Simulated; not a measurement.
# AlGaAs2 (R3m), a vibration from a frozen displacement

These are results of an electronic-structure code, DFT r2SCAN, scalar-relativistic, plane waves, PAW, not measurements. Settings: plane waves to 500 eV, k-mesh 12×12×12 (Γ-centred), Gaussian smearing 0.05 eV. No spin polarisation. Energies are free energies at this smearing, counted from the undisturbed cell; pressure is positive in compression.

Reference structure (relaxed at this level; it needn't be the usual structure):

```xyz
4
Lattice="2.0059 1.1581 6.5503 -2.0059 1.1581 6.5503 0.0000 -2.3162 6.5503" Properties=species:S:1:pos:R:3 pbc="T T T"
Al    0.0000    0.0000   19.6449
Ga    0.0000    0.0000    9.8295
As    0.0000    0.0000    2.4536
As    0.0000    0.0000   12.2862
```

Atom 2 (Ga) is moved by x along the Cartesian unit vector (0.000, 0.000, 1.000); the cell and all other atoms stay fixed. The cell's volume is 91.30 Å³; the moved atoms weigh 69.723 u together and the others 176.825 u.

| x (Å) | ΔE (meV/cell) | total force on the moved atoms along the move (eV/Å) | pressure (GPa) |
| --- | --- | --- | --- |
| -0.2000 | 179.42 | 1.6189 | 0.4634 |
| -0.1333 | 84.99 | 1.1948 | 0.2247 |
| -0.0667 | 22.61 | 0.6588 | 0.0626 |
| 0.0000 | 0.00 | -0.0031 | 0.0046 |
| 0.0667 | 26.17 | -0.8070 | 0.0834 |
| 0.1333 | 111.12 | -1.7734 | 0.3358 |
| 0.2000 | 266.96 | -2.9350 | 0.8053 |

Problem. What frequency belongs to this motion?

Solution. The force constant is k = −dF/dx = 10.988 eV/Å², from the parabola through x = -0.0667, 0 and 0.0667. In every cell the moved atoms swing against the rest, so the mass is μ = m₁m₂/(m₁ + m₂) = 50.006 u, and ν̃ = 521.5 cm⁻¹ × √(|k|/μ) = 244 cm⁻¹. The pattern needn't be a normal mode: ν̃² is then a weighted mean of the squared nonzero frequencies at the zone centre of this cell, taken without macroscopic field, so it lies between the lowest and the highest of them.

Problem. How far does the harmonic law reach?

Solution. At x = -0.200 Å, kx²/2 = 219.76 meV against the computed 179.42 meV (-18.4 %): the well softens in this direction at large amplitude.

The well is strongly lopsided: at the largest amplitude, moving Ga towards +z costs 266.96 meV, against 179.42 meV the other way. This follows from the tetrahedral site, which has no inversion centre. The positive move compresses the single Ga–As bond along the axis head-on, while the negative move stretches it and closes the three oblique bonds far less directly. The mean of the two energies stays close to the harmonic value, so the anharmonicity is mainly cubic, not a general softening.

The pressure rises for both signs of x, which means that expansion would lower the restoring force, as is usual for bond-stretching motion. The 244 cm⁻¹ lies below the familiar optical phonons of GaAs, but this needn't signal bonds that are too soft: moving Ga alone probably mixes in lower-frequency vibrations folded to the zone centre by the cation ordering. The cubic term alone doesn't give the thermal shift of a phonon, which also depends on quartic terms and coupling to other modes.

Run times: 7 of the runs behind this (r2SCAN single point; inputs of 4 atoms) took 66 s to 1.7 min of wall time each (median 71 s), on one thread of Intel Xeon at 2.7 GHz. Launch command: `dft run input.yaml --threads 1 --pin off --max-ram 2560MiB --backend cpu --events-out ev --progress --plain --runs-dir out`. The hosts were shared, so the times are rough. The program was a development build.
